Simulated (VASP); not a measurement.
The system is PdPtAu.

```
CELL_PARAMETERS angstrom
2.84952 0.00000 0.00000
-1.42476 2.46775 0.00000
0.00000 0.00000 6.98638
ATOMIC_POSITIONS crystal
Pd 0.00000 0.00000 0.33796
Pt 0.66667 0.33333 0.65909
Au 0.33333 0.66667 0.00295
```

The cell comes from a database or a generator and needn't be the stable form of this composition.

- Program: VASP 6.6.1
- Task: relaxation of cell and atoms
- Functional: PBEsol
- Potentials or basis: VASP PAW PBE potentials, release 64 (Pd, Pt, Au)
- Cutoff: 600 eV
- k mesh: 9 × 9 × 4
- Occupations: gaussian, width 0.1 eV
- Spin: no spin polarisation

At the start: pressure -11.0 GPa; volume 16.38 Å³/atom.

**Question.** Where does the relaxation end?

**Answer.** Over 6 steps the energy falls by 35.0 meV/atom and the volume is 15.43 Å³/atom (-5.8 %); space group P3m1 (No. 156, to 0.05 Å).

Step by step:
| step | energy change (eV) | largest force (eV/Å) | pressure (GPa) | volume (Å³) |
| --- | --- | --- | --- | --- |
| 1 | 0.0000 | 0.1185 | -10.97 | 49.13 |
| 2 | 0.3266 | 0.4113 | 32.57 | 41.58 |
| 3 | -0.1025 | 0.1882 | -0.38 | 46.43 |
| 4 | -0.1026 | 0.1912 | -0.02 | 46.35 |
| 5 | -0.1026 | 0.1935 | 0.24 | 46.29 |
| 6 | -0.1051 | 0.0456 | 0.26 | 46.28 |

Final structure:
```cif
data_structure
_symmetry_space_group_name_H-M 'P 1'
_symmetry_Int_Tables_number 1
_cell_length_a 2.7868
_cell_length_b 2.7868
_cell_length_c 6.8805
_cell_angle_alpha 90.000
_cell_angle_beta 90.000
_cell_angle_gamma 120.000
_cell_volume 46.28
loop_
_atom_site_label
_atom_site_type_symbol
_atom_site_fract_x
_atom_site_fract_y
_atom_site_fract_z
_atom_site_occupancy
Pd1 Pd 0.00000 0.00000 0.33657 1
Pt1 Pt 0.66667 0.33333 0.66054 1
Au1 Au 0.33333 0.66667 0.00289 1
```

Caveat: the PAW data sets were made with another functional, which shifts forces and pressure a little.

The PBEsol cell relaxation behind this (3 atoms in its input) took 3.4 min of wall time on one MPI rank of Intel Xeon Platinum 8488C (Sapphire Rapids). Launch command: `mpirun -np 1 vasp_std > vasp.out`. The host was shared with other jobs.
